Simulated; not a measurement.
(111) slab cut from the bulk of NbN, Fm-3m (No. 225); the slab's formula is Nb4N5:

```
CELL_PARAMETERS angstrom
3.12650 0.00000 0.00000
-1.56325 2.70763 0.00000
0.00000 0.00000 25.21112
ATOMIC_POSITIONS crystal
N 0.66667 0.33333 0.29749
Nb 0.00000 0.00000 0.34812
N 0.33333 0.66667 0.39874
Nb 0.66667 0.33333 0.44937
N 0.00000 0.00000 0.50000
Nb 0.33333 0.66667 0.55063
N 0.66667 0.33333 0.60126
Nb 0.00000 0.00000 0.65188
N 0.33333 0.66667 0.70251
```

Level of theory: DFT PBE, scalar-relativistic, plane waves, PAW. Plane waves to 420 eV, a k mesh through Γ of 12×12×1 on the computed 9-atom cell and Gaussian smearing (0.10 eV); no spin polarisation. The cell repeats along c with a dipole correction in the vacuum.

Problem. What forces act on the atoms?

Solution.
| atom | Fx (eV/Å) | Fy (eV/Å) | Fz (eV/Å) |
| --- | --- | --- | --- |
| N1 | 0.000 | 0.000 | 4.575 |
| Nb2 | 0.000 | 0.000 | -4.839 |
| N3 | 0.000 | 0.000 | 0.153 |
| Nb4 | 0.000 | 0.000 | -0.276 |
| N5 | 0.000 | 0.000 | 0.000 |
| Nb6 | 0.000 | 0.000 | 0.276 |
| N7 | 0.000 | 0.000 | -0.153 |
| Nb8 | 0.000 | 0.000 | 4.839 |
| N9 | 0.000 | 0.000 | -4.575 |

Spin polarisation was left out, and a magnetic state may lie lower.

Cost: 1 run of about 0.21 core-minutes, on Intel Xeon 6975P-C (Granite Rapids) (shared hosts).